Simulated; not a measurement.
# Calculated gradients around a point defect for SiO2 with Br replacing O

Defect: Br replacing O, cell charge +1, 54 atoms; a supercell of SiO2 (quartz type, P3_121) built from a structure deposited in the COD, with the ions relaxed around the defect (PBE).

```
CELL_PARAMETERS angstrom
7.37370 4.25721 0.00000
-7.37370 4.25721 0.00000
0.00000 0.00000 10.81820
ATOMIC_POSITIONS crystal
Si 0.17337 0.82153 0.16684
Si 0.18598 0.80447 0.67796
Si 0.51929 0.49148 0.16499
Si 0.51047 0.49056 0.66984
Si 0.84633 0.16586 0.15328
Si 0.83422 0.14954 0.66700
Si 0.18014 0.39777 0.30943
Si 0.16966 0.35273 0.83346
Si 0.51927 0.02022 0.32733
Si 0.51017 0.02057 0.84316
Si 0.84194 0.68266 0.33649
Si 0.84790 0.70112 0.82975
Si 0.30240 0.15406 0.00065
Si 0.34906 0.14133 0.51081
Si 0.65920 0.83265 0.00123
Si 0.63543 0.81322 0.49978
Si 0.97262 0.49390 0.99674
Si 0.97304 0.48733 0.50572
Br 0.10653 0.15936 0.44305
O 0.17357 0.22617 0.94438
O 0.51241 0.88917 0.43869
O 0.53040 0.91331 0.96046
O 0.84725 0.56461 0.45329
O 0.85344 0.57831 0.94259
O 0.43000 0.28765 0.11127
O 0.45033 0.28835 0.61576
O 0.79941 0.96662 0.10646
O 0.76074 0.94701 0.61062
O 0.10129 0.61941 0.11043
O 0.09891 0.60127 0.62205
O 0.39088 0.50206 0.27660
O 0.37218 0.47679 0.77712
O 0.72154 0.14567 0.27238
O 0.70062 0.15132 0.77305
O 0.04332 0.81261 0.28046
O 0.04807 0.82606 0.77018
O 0.17350 0.95380 0.05889
O 0.22738 0.93819 0.55893
O 0.53484 0.63045 0.05731
O 0.50380 0.61191 0.55582
O 0.82927 0.29035 0.04659
O 0.84502 0.27944 0.55109
O 0.46504 0.16344 0.38901
O 0.42844 0.14614 0.89038
O 0.76285 0.80766 0.38957
O 0.77438 0.83092 0.88216
O 0.10892 0.50689 0.38998
O 0.10127 0.48587 0.88879
O 0.37753 0.89814 0.22063
O 0.37635 0.86488 0.74551
O 0.71299 0.54782 0.22773
O 0.71354 0.56929 0.72220
O 0.05870 0.27536 0.19721
O 0.03477 0.22269 0.72490
```

Sites (sets of like atoms) are named by element and the number of their first atom in this list.

The defect sits at fractional position (0.1065, 0.1594, 0.4430).

The numbers come from a DFT calculation (PBE, plane waves and PAW, scalar-relativistic, 420 eV cutoff, Γ-centred 3×3×2 k-points, Fermi–Dirac smearing 0.01 eV, cell charge +1).

C_Q = eQV_zz/h, which is 24.18 MHz for Q = 1 b and V_zz = 10²¹ V/m²; η = (V_xx − V_yy)/V_zz.

Moments used: Q(79Br) = 308.7 mb; Q(17O) = -25.58 mb. A dash for C_Q marks nuclei without such a moment.

The last gradient column comes from a run on the pure host: its own cell of 9 atoms at the same lattice, PBE, 6×6×5 k-points, ions relaxed with PBE. Small differences can come from the two k-meshes.

(1) List the sites by distance from the defect with their parameters.

Answers

(1) The run is not spin-polarised.

| site | atoms alike | distance (Å) | to the next image (Å) | V_zz (10²¹ V/m²) | η | C_Q (MHz) | V_zz (η) in the pure host |
| --- | --- | --- | --- | --- | --- | --- | --- |
| Br | 1 | 0.00 | 8.51 | -39.0 | 0.68 | -291 | O 9.34 (0.25) |
| Si14 | 1 | 2.27 | 6.42 | 6.55 | 0.15 | – | 0.63 (0.56) |
| Si7 | 1 | 2.31 | 6.97 | 7.10 | 0.20 | – | 0.63 (0.56) |
| O38 | 1 | 2.85 | 6.31 | 9.21 | 0.22 | -5.69 | 9.34 (0.25) |
| O53 | 1 | 2.94 | 7.80 | 9.00 | 0.28 | -5.57 | 9.34 (0.25) |
| O47 | 1 | 3.00 | 5.60 | 9.65 | 0.26 | -5.97 | 9.34 (0.25) |
| Si10 | 1 | 6.00 | 6.32 | 0.58 | 0.55 | – | 0.63 (0.56) |
| O24 | 1 | 6.90 | 6.91 | 9.21 | 0.27 | -5.70 | 9.34 (0.25) |

The nearest sites are listed, then the nearest (where missing) and the farthest of each element: 8 of 54 sites, with |V_zz| up to 9.69 on the others.

Against the pure host, among the host's own atoms, the gradient tensor moves most on Si7 at 2.31 Å, by 6.89 along its most changed direction (V_zz from 0.63 to 7.10, now along another axis); on O24, the farthest listed (6.90 Å), it moves by 0.50. On Si14 and Si7 the largest value lies along another axis than in the host, so the two V_zz can't be compared directly.

The impurity has 2 Si at 2.27–2.31 Å, angle 114°. It stands 0.6 Å off the host's site.

The defect repeats with the cell of 54 atoms, so it feels its images. Si10 and O24 lie about as near to a second image as to the first, so V_zz and η there (zeros too) aren't those beside a lone defect. A uniform background compensates the cell's charge.

The relaxation (9 steps) took 11 min of wall time (44 min of CPU time) and 3.5 GiB at its peak, on 4 threads of Arm Neoverse N1 (aarch64; 40 cores open to the job, memory cap 8.0 GiB, no GPU), a shared host with a load of 0.8 a core.
